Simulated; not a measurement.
# RbMgPO4: gradients and densities at the nuclei, part 2 of 2

Wanted: quadrupolar parameters for every site of RbMgPO4, with a sense of how robust they are. The cell is a computed entry of the Materials Project. Planned: a single point, then r2SCAN.

DFT, PBE, plane-wave PAW, default files, scalar-relativistic, as far as a step names no other.

**3. Functional r2SCAN**

Input file input.yaml:

```yaml
crystal:
  lattice:
    - [8.920225, 0.0, 0.0]
    - [0.0, 5.516733, 0.0]
    - [0.0, 0.0, 9.9271]
  atoms:
    - { symbol: Rb, position: [0.001054, 0.25, 0.318928] }
    - { symbol: Rb, position: [0.501054, 0.25, 0.181072] }
    - { symbol: Rb, position: [0.998946, 0.75, 0.681072] }
    - { symbol: Rb, position: [0.498946, 0.75, 0.818928] }
    - { symbol: Mg, position: [0.325304, 0.25, 0.581532] }
    - { symbol: Mg, position: [0.825304, 0.25, 0.918468] }
    - { symbol: Mg, position: [0.674696, 0.75, 0.418468] }
    - { symbol: Mg, position: [0.174696, 0.75, 0.081532] }
    - { symbol: P, position: [0.287389, 0.75, 0.4149] }
    - { symbol: P, position: [0.787389, 0.75, 0.0851] }
    - { symbol: P, position: [0.712611, 0.25, 0.5851] }
    - { symbol: P, position: [0.212611, 0.25, 0.9149] }
    - { symbol: O, position: [0.223529, 0.75, 0.270361] }
    - { symbol: O, position: [0.723529, 0.75, 0.229639] }
    - { symbol: O, position: [0.776471, 0.25, 0.729639] }
    - { symbol: O, position: [0.276471, 0.25, 0.770361] }
    - { symbol: O, position: [0.45987, 0.75, 0.411519] }
    - { symbol: O, position: [0.95987, 0.75, 0.088481] }
    - { symbol: O, position: [0.54013, 0.25, 0.588481] }
    - { symbol: O, position: [0.04013, 0.25, 0.911519] }
    - { symbol: O, position: [0.228563, 0.978378, 0.490318] }
    - { symbol: O, position: [0.728563, 0.521622, 0.009682] }
    - { symbol: O, position: [0.771437, 0.478378, 0.509682] }
    - { symbol: O, position: [0.271437, 0.021622, 0.990318] }
    - { symbol: O, position: [0.771437, 0.021622, 0.509682] }
    - { symbol: O, position: [0.271437, 0.478378, 0.990318] }
    - { symbol: O, position: [0.228563, 0.521622, 0.490318] }
    - { symbol: O, position: [0.728563, 0.978378, 0.009682] }
kpoints:
  mp_grid: { grid: [3, 5, 3] }
scf:
  occupations: { method: fermi_dirac, width: 0.02 }
hamiltonian:
  xc: r2scan
  pseudopotentials: { kind: paw }
output:
  forces: true
  stress: true
  populations: true
  efg:
    quadrupole_moments_barn: { Rb: 0.1335, Mg: 0.1994, O: -0.02558 }
    contact_densities: true
  write_density: true
  write_potential: true
  elf: true
  volumetric_format: npy
```

The run is started by

```bash
$ dft run input.yaml --threads 1 --pin off --max-ram 2560MiB --backend cpu --events-out ev --progress --plain --runs-dir out
```

The log of the run:

```text
Warning: RAYON_NUM_THREADS=1 ignored (pool sized by the plan → 1); use --threads N
Rb: output.efg is read without spin–orbit coupling, which moves field gradients at and beside such atoms by some per cent and up to a factor of two; PAW files take it under magnetization.noncollinear and magnetization.spin_orbit
Engine: dft, aarch64-unknown-linux-gnu
Pseudopotentials: kind: paw
Pseudopotential: Rb, paw, valence charge 9, recommended cutoff 500 eV (meta_gga), Rb.paw
Pseudopotential: Mg, paw, valence charge 10, recommended cutoff 500 eV (meta_gga), Mg.paw
Pseudopotential: P, paw, valence charge 5, recommended cutoff 500 eV (meta_gga), P.paw
Pseudopotential: O, paw, valence charge 6, recommended cutoff 500 eV (meta_gga), O.paw
Functional definition: r2SCAN
  parameter k0 = 0.174
  parameter k1 = 0.065
  parameter a1 = 4.9479
  exchange = r2scan_x(k0 = k0, k1 = k1, a1 = a1)
  correlation = r2scan_c
Crystal: 28 atoms, lattice volume = 488.518 Å³
Basis set: ecut = 500 eV, 12361 PW (Γ), exchange–correlation on 288×180×300 points (64 copies of the dense FFT grid, shifted against one another)
Bands: 124, of which v1, the nominal top of the filled ones, is band 96 counted from 1 (95 counted from 0)
Symmetry: 8 space group operations
Space group: Pnma (ITA 62), of the structure as read, at distance tolerance 7.9e-5 Å
k-points: 12 of 45
Non-local potential: Rb, projectors of the file, l = 0: 3, l = 1: 2, l = 2: 2
Non-local potential: Mg, projectors of the file, l = 0: 3, l = 1: 2, l = 2: 1
Non-local potential: P, projectors of the file, l = 0: 2, l = 1: 2, l = 2: 2
Non-local potential: O, projectors of the file, l = 0: 2, l = 1: 2, l = 2: 1
PAW form: soft (Blöchl's): semilocal exchange-correlation on the pseudo side does not see the compensation charge
PAW frozen core: Rb, regenerated for the run's functional (the file was generated under x = pbe(κ = 0.804, μ = 0.2195149727645171), c = pbe(β = 0.06672455060314922))
PAW frozen core: Mg, regenerated for the run's functional (the file was generated under x = pbe(κ = 0.804, μ = 0.2195149727645171), c = pbe(β = 0.06672455060314922))
PAW frozen core: P, regenerated for the run's functional (the file was generated under x = pbe(κ = 0.804, μ = 0.2195149727645171), c = pbe(β = 0.06672455060314922))
PAW frozen core: O, regenerated for the run's functional (the file was generated under x = pbe(κ = 0.804, μ = 0.2195149727645171), c = pbe(β = 0.06672455060314922))
PAW one-centre angular grid: Rb, 302 points (default); XC on 160 Gauss nodes
PAW one-centre angular grid: Mg, 302 points (default); XC on 224 Gauss nodes
PAW one-centre angular grid: P, 302 points (default); XC on 160 Gauss nodes
PAW one-centre angular grid: O, 302 points (default); XC on 160 Gauss nodes
Initial density: superposition of atomic densities (neutral atoms: chi_scale 0, normalization atom), corrected by the library's trained network
Initial wavefunctions: pseudopotential atomic-orbital guess
Functional: x = r2scan, c = r2scan; τ floored in thin density (d = 2e-4 eV/Å³)
SCF iter   1: F=—  HF=-32984.884780 eV  |F-HF|=—  |Δ(HF+E_count)|=         —  Δρ=6.81e-3  dr2=1.97e-1  dr2_τ=1.88e0  ethr=1.77e-3  ⟨swp⟩=7.5  Hψ=7372  notcnv=0  defer=142
preconditioner: auto → Resta (q_TF=auto, 2.335 Å⁻¹)  ε∞=2.7  [insulator: Δε(μ)=4.751 eV  Ē_g=16.046 eV  σ=0.020 eV  W_gap=1.00  n_scr=100 (ndim 8)  ℏωp=20.7 eV  f_vac=0.177  D(μ)=0.00/eV (n_scr^D=0)  ε∞_Penn≈2.7]
SCF iter   2: F=—  HF=-32985.453869 eV  |F-HF|=—  |Δ(HF+E_count)|=   5.69e-1  Δρ=3.92e-3  dr2=3.87e-2  dr2_τ=4.93e-3  ethr=1.02e-4  ⟨swp⟩=3.4  Hψ=2989  notcnv=0  defer=273
SCF iter   3: F=—  HF=-32985.451830 eV  |F-HF|=—  |Δ(HF+E_count)|=   2.04e-3  Δρ=9.12e-4  dr2=3.59e-3  dr2_τ=6.18e-4  ethr=2.02e-5  ⟨swp⟩=3.4  Hψ=2435  notcnv=0  defer=273
SCF iter   4: F=—  HF=-32985.451740 eV  |F-HF|=—  |Δ(HF+E_count)|=   9.00e-5  Δρ=3.46e-4  dr2=4.12e-4  dr2_τ=7.34e-5  ethr=1.87e-6  ⟨swp⟩=2.0  Hψ=2147  notcnv=0  defer=273
SCF iter   5: F=—  HF=-32985.451782 eV  |F-HF|=—  |Δ(HF+E_count)|=   4.18e-5  Δρ=1.25e-4  dr2=8.01e-5  dr2_τ=9.94e-6  ethr=2.15e-7  ⟨swp⟩=2.1  Hψ=2128  notcnv=0  defer=273
SCF iter   6: F=—  HF=-32985.451559 eV  |F-HF|=—  |Δ(HF+E_count)|=   2.22e-4  Δρ=4.79e-5  dr2=1.16e-5  dr2_τ=1.39e-6  ethr=4.17e-8  ⟨swp⟩=2.8  Hψ=2301  notcnv=0  defer=273
SCF iter   7: F=—  HF=-32985.451564 eV  |F-HF|=—  |Δ(HF+E_count)|=   5.30e-6  Δρ=1.71e-5  dr2=1.46e-6  dr2_τ=1.14e-7  ethr=6.05e-9  ⟨swp⟩=2.2  Hψ=2206  notcnv=0  defer=273
SCF iter   8: F=-32985.451565 eV  HF=-32985.451565 eV  |F-HF|=7.22e-8  |Δ(HF+E_count)|=   7.55e-7  Δρ=3.16e-6  dr2=6.02e-8  dr2_τ=8.02e-9  ethr=5.21e-11  ⟨swp⟩=24.8  Hψ=17270  notcnv=0
SCF 1 converged in 8 iterations: F = -32985.451565 eV  dr2 = 6.02e-8
SCF converged after 8 iterations
Free energy (F): -32985.451565 eV
Harris-Foulkes:  -32985.451565 eV  (|F-HF|=7.22e-8)
Internal energy: -32985.451565 eV  (E = F + TS)
E sigma→0 (E₀):  -32985.451565 eV
Fermi energy:    4.736010 eV
--- Per-component energies (eV) ---
  E_band       = -2408.012268
  E_kinetic    = 4248.770724
  E_local      = -18636.354073  (includes V_loc(G=0)·N_el)
  E_nonlocal   = 1945.134403
  E_hartree    = 6781.361744
  E_xc         = -2035.013035
  E_vxc        = -2752.590626  (∫ρ·V_xc dr)
  E_paw        = -16591.691083  (= ΣΔE_a)
  E_vpaw       = -950.561667  (= ΣTr[D̂ρ^β])
  E_aug_tail   = 0.016816  (compensation charges beyond the density's cutoff)
  E_vtau       = 174.858699  (kinetic-family band-sum trace: ∫τ·v_τ [+ j·A + Jᵃ·Aᵃ] dr)
  E_ewald      = -8696.110096
  E_core_change = -1.566965  (= ΣΔE_core)
  E_smearing   = -0.000000  (= −TS)
  E_closure    = -0.000000  (closes the sum)
  Σ components = -32985.451565   (vs F -32985.451565, Δ=0.00e0)
--- Forces (eV/Å), atoms counted from 1 ---
  atom   1  Rb     0.02439531     0.00000000     0.05119787
  atom   2  Rb     0.02439531     0.00000000    -0.05119787
  atom   3  Rb    -0.02439531     0.00000000    -0.05119787
  atom   4  Rb    -0.02439531     0.00000000     0.05119787
  atom   5  Mg    -0.02038140     0.00000000     0.02512076
  atom   6  Mg    -0.02038140     0.00000000    -0.02512076
  atom   7  Mg     0.02038140     0.00000000    -0.02512076
  atom   8  Mg     0.02038140     0.00000000     0.02512076
  atom   9  P     -0.05068365     0.00000000    -0.02147669
  atom  10  P     -0.05068365     0.00000000     0.02147669
  atom  11  P      0.05068365     0.00000000     0.02147669
  atom  12  P      0.05068365     0.00000000    -0.02147669
  atom  13  O      0.23045582     0.00000000     0.43013919
  atom  14  O      0.23045582     0.00000000    -0.43013919
  atom  15  O     -0.23045582     0.00000000    -0.43013919
  atom  16  O     -0.23045582     0.00000000     0.43013919
  atom  17  O     -0.43775904     0.00000000     0.06425826
  atom  18  O     -0.43775904     0.00000000    -0.06425826
  atom  19  O      0.43775904     0.00000000    -0.06425826
  atom  20  O      0.43775904     0.00000000     0.06425826
  atom  21  O      0.19858038    -0.33184496    -0.15226511
  atom  22  O      0.19858038     0.33184496     0.15226511
  atom  23  O     -0.19858038    -0.33184496     0.15226511
  atom  24  O     -0.19858038     0.33184496    -0.15226511
  atom  25  O     -0.19858038     0.33184496     0.15226511
  atom  26  O     -0.19858038    -0.33184496    -0.15226511
  atom  27  O      0.19858038     0.33184496    -0.15226511
  atom  28  O      0.19858038    -0.33184496     0.15226511
  max |Σ_I F_I| component: 1.11e-16 eV/Å
--- Stress (GPa, compression-positive) ---
       -3.308344       0.000000       0.000000
        0.000000      -3.040269       0.000000
        0.000000       0.000000      -3.083753
  P = ⅓ Tr σ = -3.1441 GPa (-31.441 kbar)
--- PAW observables at the nuclei: V_zz in 10²¹ V/m², potentials from the cell's mean, atoms counted from 1 ---
  atom   1  Rb V_zz =    +1.064802   η = 0.0562   by run symmetry: allowed   C_q = +3.4372 MHz
            electrostatic potential = -5302.888746 V   contact ρ = 361684.896652 e/Å³
  atom   2  Rb V_zz =    +1.064802   η = 0.0562   by run symmetry: allowed   C_q = +3.4372 MHz
            electrostatic potential = -5302.888746 V   contact ρ = 361684.896652 e/Å³
  atom   3  Rb V_zz =    +1.064802   η = 0.0562   by run symmetry: allowed   C_q = +3.4372 MHz
            electrostatic potential = -5302.888746 V   contact ρ = 361684.896652 e/Å³
  atom   4  Rb V_zz =    +1.064802   η = 0.0562   by run symmetry: allowed   C_q = +3.4372 MHz
            electrostatic potential = -5302.888746 V   contact ρ = 361684.896652 e/Å³
  atom   5  Mg V_zz =    -0.920463   η = 0.2374   by run symmetry: allowed   C_q = -4.4380 MHz
            electrostatic potential = -1100.919515 V   contact ρ = 7781.848034 e/Å³
  atom   6  Mg V_zz =    -0.920463   η = 0.2374   by run symmetry: allowed   C_q = -4.4380 MHz
            electrostatic potential = -1100.919515 V   contact ρ = 7781.848034 e/Å³
  atom   7  Mg V_zz =    -0.920463   η = 0.2374   by run symmetry: allowed   C_q = -4.4380 MHz
            electrostatic potential = -1100.919515 V   contact ρ = 7781.848034 e/Å³
  atom   8  Mg V_zz =    -0.920463   η = 0.2374   by run symmetry: allowed   C_q = -4.4380 MHz
            electrostatic potential = -1100.919515 V   contact ρ = 7781.848034 e/Å³
  atom   9  P  V_zz =    -0.221763   η = 0.1434   by run symmetry: allowed
            electrostatic potential = -1486.984478 V   contact ρ = 15981.745633 e/Å³
  atom  10  P  V_zz =    -0.221763   η = 0.1434   by run symmetry: allowed
            electrostatic potential = -1486.984478 V   contact ρ = 15981.745633 e/Å³
  atom  11  P  V_zz =    -0.221763   η = 0.1434   by run symmetry: allowed
            electrostatic potential = -1486.984478 V   contact ρ = 15981.745633 e/Å³
  atom  12  P  V_zz =    -0.221763   η = 0.1434   by run symmetry: allowed
            electrostatic potential = -1486.984478 V   contact ρ = 15981.745633 e/Å³
  atom  13  O  V_zz =    +9.247020   η = 0.0939   by run symmetry: allowed   C_q = -5.7195 MHz
            electrostatic potential = -619.436342 V   contact ρ = 2150.122812 e/Å³
  atom  14  O  V_zz =    +9.247020   η = 0.0939   by run symmetry: allowed   C_q = -5.7195 MHz
            electrostatic potential = -619.436342 V   contact ρ = 2150.122812 e/Å³
  atom  15  O  V_zz =    +9.247020   η = 0.0939   by run symmetry: allowed   C_q = -5.7195 MHz
            electrostatic potential = -619.436342 V   contact ρ = 2150.122812 e/Å³
  atom  16  O  V_zz =    +9.247020   η = 0.0939   by run symmetry: allowed   C_q = -5.7195 MHz
            electrostatic potential = -619.436342 V   contact ρ = 2150.122812 e/Å³
  atom  17  O  V_zz =    +9.295338   η = 0.0613   by run symmetry: allowed   C_q = -5.7494 MHz
            electrostatic potential = -619.462375 V   contact ρ = 2150.155807 e/Å³
  atom  18  O  V_zz =    +9.295338   η = 0.0613   by run symmetry: allowed   C_q = -5.7494 MHz
            electrostatic potential = -619.462375 V   contact ρ = 2150.155807 e/Å³
  atom  19  O  V_zz =    +9.295338   η = 0.0613   by run symmetry: allowed   C_q = -5.7494 MHz
            electrostatic potential = -619.462375 V   contact ρ = 2150.155807 e/Å³
  atom  20  O  V_zz =    +9.295338   η = 0.0613   by run symmetry: allowed   C_q = -5.7494 MHz
            electrostatic potential = -619.462375 V   contact ρ = 2150.155807 e/Å³
  atom  21  O  V_zz =    +8.914339   η = 0.1006   by run symmetry: allowed   C_q = -5.5137 MHz
            electrostatic potential = -619.367286 V   contact ρ = 2150.524769 e/Å³
  atom  22  O  V_zz =    +8.914339   η = 0.1006   by run symmetry: allowed   C_q = -5.5137 MHz
            electrostatic potential = -619.367286 V   contact ρ = 2150.524769 e/Å³
  atom  23  O  V_zz =    +8.914339   η = 0.1006   by run symmetry: allowed   C_q = -5.5137 MHz
            electrostatic potential = -619.367286 V   contact ρ = 2150.524769 e/Å³
  atom  24  O  V_zz =    +8.914339   η = 0.1006   by run symmetry: allowed   C_q = -5.5137 MHz
            electrostatic potential = -619.367286 V   contact ρ = 2150.524769 e/Å³
  atom  25  O  V_zz =    +8.914339   η = 0.1006   by run symmetry: allowed   C_q = -5.5137 MHz
            electrostatic potential = -619.367286 V   contact ρ = 2150.524769 e/Å³
  atom  26  O  V_zz =    +8.914339   η = 0.1006   by run symmetry: allowed   C_q = -5.5137 MHz
            electrostatic potential = -619.367286 V   contact ρ = 2150.524769 e/Å³
  atom  27  O  V_zz =    +8.914339   η = 0.1006   by run symmetry: allowed   C_q = -5.5137 MHz
            electrostatic potential = -619.367286 V   contact ρ = 2150.524769 e/Å³
  atom  28  O  V_zz =    +8.914339   η = 0.1006   by run symmetry: allowed   C_q = -5.5137 MHz
            electrostatic potential = -619.367286 V   contact ρ = 2150.524769 e/Å³
--- Band table (eV; the first three rows and the last of 12) ---
  k-point 0: bands = ["-72.6341", "-72.6340", "-72.6340", "-72.6340", "-37.7649", "-37.7649", "-37.7647", "-37.7647", "-37.7568", "-37.7568", "-37.7567", "-37.7567", "-37.7331", "-37.7331", "-37.7331", "-37.7331", "-23.3160", "-23.3112", "-23.3076", "-23.3034", "-18.3802", "-18.3211", "-18.3113", "-18.2968", "-15.9793", "-15.9443", "-15.9069", "-15.8835", "-15.8785", "-15.8450", "-15.8415", "-15.8353", "-15.8325", "-15.8239", "-15.8168", "-15.7820", "-6.9254", "-6.9183", "-6.9129", "-6.9046", "-6.8543", "-6.8407", "-6.8399", "-6.8365", "-6.8231", "-6.8224", "-6.8208", "-6.7984", "-5.5609", "-5.0862", "-4.9913", "-4.9700", "-3.1357", "-3.1291", "-2.7944", "-2.6748", "-2.5340", "-2.5096", "-2.3674", "-2.3323", "-2.2660", "-2.2323", "-2.1433", "-2.0662", "-0.3152", "-0.2868", "-0.2083", "-0.1935", "-0.1235", "-0.0717", "0.0082", "0.1953", "0.2649", "0.3459", "0.3541", "0.3667", "0.4507", "0.6005", "0.6164", "0.6390", "0.6548", "0.6632", "0.7135", "0.7268", "1.7913", "1.7933", "1.9425", "1.9432", "1.9819", "2.0132", "2.0683", "2.1454", "2.2393", "2.2621", "2.3916", "2.3984", "7.0397", "9.0067", "9.2329", "9.3968", "9.5421", "9.5912", "9.5969", "9.9384", "9.9706", "10.2688", "10.5002", "10.8708", "11.2829", "11.6025", "11.6069", "11.6124", "11.8200", "11.8530", "12.0598", "12.0818", "12.1766", "12.2001", "12.2541", "12.3473", "12.3595", "12.6465", "12.6559", "12.7173"]
[... 3 lines left out ...]
--- Löwdin populations: 28 sites ---
  site symbol       q [e]
     0     Rb      8.1487
     1     Rb      8.1487
     2     Rb      8.1487
     3     Rb      8.1487
     4     Mg      8.3501
     5     Mg      8.3501
     6     Mg      8.3501
     7     Mg      8.3501
     8      P      2.8072
     9      P      2.8072
    10      P      2.8072
    11      P      2.8072
    12      O      7.0411
    13      O      7.0411
    14      O      7.0411
    15      O      7.0411
    16      O      7.0339
    17      O      7.0339
    18      O      7.0339
    19      O      7.0339
    20      O      7.0402
    21      O      7.0402
    22      O      7.0402
    23      O      7.0402
    24      O      7.0402
    25      O      7.0402
    26      O      7.0402
    27      O      7.0402
  spilling = 0.011223 (of n_electrons = 192.000000)
```

It took 3.2 min on 1 thread of Arm Neoverse V2, shared host; peak memory 2 GiB.

State: gap on the mesh 4.64 eV, largest force 0.488 eV/Å, pressure -3.1 GPa.

Beside the values of step 2 (V_zz in 10²¹ V/m²):

```tsv
site	atoms	V_zz, PBE	V_zz, r2SCAN	η, PBE	η, r2SCAN
Rb	1, 2, 3, …	1.08	1.06	0.04	0.06
Mg	5, 6, 7, …	-0.92	-0.92	0.26	0.24
P	9, 10, 11, …	-0.20	-0.22	0.20	0.14
O13	13, 14, 15, …	9.22	9.25	0.09	0.09
O17	17, 18, 19, …	9.24	9.30	0.06	0.06
O21	21, 22, 23, …	8.80	8.91	0.11	0.10
```

The sizes of the gradients above 0.15 moved by 0.9 % in the median, 10 % at the site that moves most (small gradients counted from 0.15; P, -0.20 to -0.22). The cutoff follows the datasets, from 420 to 500 eV.

Density in a lattice plane of the grid's cell (edges 8.92 and 9.93 Å, at 0.250 of the third edge), which holds Rb and Mg and P and O.

Ten even steps from '0' (0.00 e/Å³) to '9' (23.17 e/Å³):
```
1210000000000000016200
2310000000000000029400
0000000000000000000000
0000012100000000000000
0000012100000000121000
0000000000000000121000
0000000000000000000000
0000002940023100000000
0000001620011100000000
0000000000000000000000
0000000000000000000000
0000000000000000000000
0000000000000000000000
0000000000000000000000
0000000000000000000000
0000000000000000000000
0000000000000000000000
0000000000000000000000
0000000000000000000000
0000000000000000000000
```
Columns run along the first of these edges and rows up along the second, over one cell in 22 and 20 even steps from the bottom left corner. Atoms in the plane (fractional): Rb at (0.00, 0.32), Rb at (0.50, 0.18), Mg at (0.33, 0.58), Mg at (0.83, 0.92), P at (0.71, 0.59), P at (0.21, 0.91), O at (0.78, 0.73), O at (0.28, 0.77), O at (0.54, 0.59), O at (0.04, 0.91).

ELF in the same plane.

Ten even steps from ' ' (0.00) to '@' (0.88):
```
@@##%%%%    ::::                  ----==  %%
%%--%%@@    ..::..                ==::==  %%
@@@@%%++==%%@@##++::          ::........  ##
++**::..**%%++%%@@++..      --##@@@@%%++  ..
      ::%%%%++%%@@==        ::%%%%++%%@@==  
      --##@@@@%%++  ..++++::..**%%++%%@@**..
        ::........  **@@@@%%++==%%@@##++::  
            ==--==..%%%%--%%%%    ..::..    
            ----==..##@@##%%%%..  ::::      
                    **%%%%**--::--::..      
**==                ..==--..  ....        ==
@@@@%%..                                ##@@
--%%@@**              ..              **@@%%
  **@@%%..      ..++##%%##++..      ..##@@##
@@@@@@**        ++@@@@@@@@@@**        **@@@@
%%%%++..      ..##@@**  **@@##..        ++##
..              ++@@%%--##@@**              
                  ##@@@@@@##..              
==--..  ....        --**==..              ..
%%%%**--::--::..                          **
```
Columns run along the first of these edges and rows up along the second, over one cell in 22 and 20 even steps from the bottom left corner. Atoms in the plane (fractional): Rb at (0.00, 0.32), Rb at (0.50, 0.18), Mg at (0.33, 0.58), Mg at (0.83, 0.92), P at (0.71, 0.59), P at (0.21, 0.91), O at (0.78, 0.73), O at (0.28, 0.77), O at (0.54, 0.59), O at (0.04, 0.91).

Both are smooth fields of the valence electrons: close to the nuclei they are not physical.

The highest ELF values outside the cores: 0.86 beside O, off the lines to its neighbours, 0.7 Å from O; 0.86 in the shell around O, 0.6 Å from O; 0.85 on the O–Mg line, 0.7 Å from O.

**4. Simulated spectra, from step 2**

¹⁷O (I = 5/2, Q = -25.58 mb) in zero field: pure quadrupole lines, for atoms at rest. Strengths are squared matrix elements for a powder, against the strongest line of the same site.

```tsv
site	count	line (MHz)	strength
O13	4	0.863	1.00
O13	4	1.71	0.63
O17	4	0.861	1.00
O17	4	1.71	0.63
O21	8	0.826	1.00
O21	8	1.63	0.63
```

**5. Outcome**

This closing draws on all 2 parts.

```
                                 quantity                                                                                                         value
                           state (step 2)                                           gap on the mesh 4.07 eV, largest force 0.153 eV/Å, pressure 0.1 GPa
         V_zz by site, step 2 (10²¹ V/m²)                                                      Rb 1.08, Mg -0.92, P -0.20, O13 9.22, O17 9.24, O21 8.80
              largest C_Q in size, step 2                                                                                          5.72 MHz, ¹⁷O at O17
step 3 (functional r2SCAN) against step 2  0.9 % in the median, 10 % at the site that moves most (small gradients counted from 0.15; P, -0.20 to -0.22)
```

In words: Site O17 (1 P at 1.54 Å, 1 Mg at 1.92 Å, angle 177°) carries the largest gradient. The atoms are not relaxed at this level (largest force 0.15 eV/Å). Between PBE and r2SCAN the gradients differ by up to 10 % at the worst site (0.9 % in the median). The highest ¹⁷O quadrupole line lies at 1.71 MHz, for nuclei at rest; thermal motion mostly lowers such lines a little. The program warns that gradients near heavy atoms lack spin–orbit coupling.

The gaps are Kohn-Sham values of a semilocal functional, not quasiparticle or optical gaps. Such gaps usually fall short of the measured ones.
